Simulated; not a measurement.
MgZnO2: energy along a strain

MgZnO2, R-3m, a = 3.044 Å, c = 14.839 Å (as given, not relaxed at this level: -12.7 GPa, forces to 0.28 eV/Å). The structure is a Materials Project entry; whether it is the stable form wasn't checked. The program: LDA, PAW, 420 eV, Γ-centred 12×12×12 mesh on 4 atoms, Gaussian smearing 0.05 eV; no spin polarisation. Cell vectors (Å): 1.522 0.879 4.946; -1.522 0.879 4.946; 0.000 -1.757 4.946. The cell is strained by x per cent times the pattern (1 0 0 0 0 0) in the order xx yy zz yz xz xy (engineering shears), with fractional coordinates held. y is the free energy over the start, V0 = 9.921 Å³/atom.

| x (%) | y (meV/atom) |
| --- | --- |
| -4.00 | -16.80 |
| -3.00 | -15.44 |
| -2.00 | ? |
| -1.00 | -6.92 |
| 0.00 | 0.00 |
| 1.00 | 8.51 |
| 2.00 | 18.53 |
| 3.00 | 29.97 |
| 4.00 | 42.70 |

Task: Fit y = c1 x + c2 x² + c3 x³ to the other rows, get the stiffness along the pattern, and predict the missing energy.

Result: Least squares on the rows shown. y = 7.7297 x + 0.80871 x² − 0.018227 x³. The clamped-ion stiffness p·C·p = 2 × 8.087 eV × 160.2 / 9.921 Å³ = 261 GPa, which is C11 in these axes (second derivative at the start, which stands under stress). At x = -2.00 the fit asked for gives -12.08 meV/atom. The run gave -12.10 meV/atom, so the fit is 0.02 meV/atom too high, within twice the rms miss on the fitted rows (0.01 meV/atom).

Time and hardware: 9 of the runs behind this (LDA single point; inputs of 4 atoms) took 3.9 to 11 s of wall time each (median 9.9 s), on one thread (processor not recorded). Launch command: `dft run input.yaml --threads 1 --pin off --max-ram 1228MiB --backend cpu --events-out ev --progress --plain --runs-dir out`. The program was a development build.
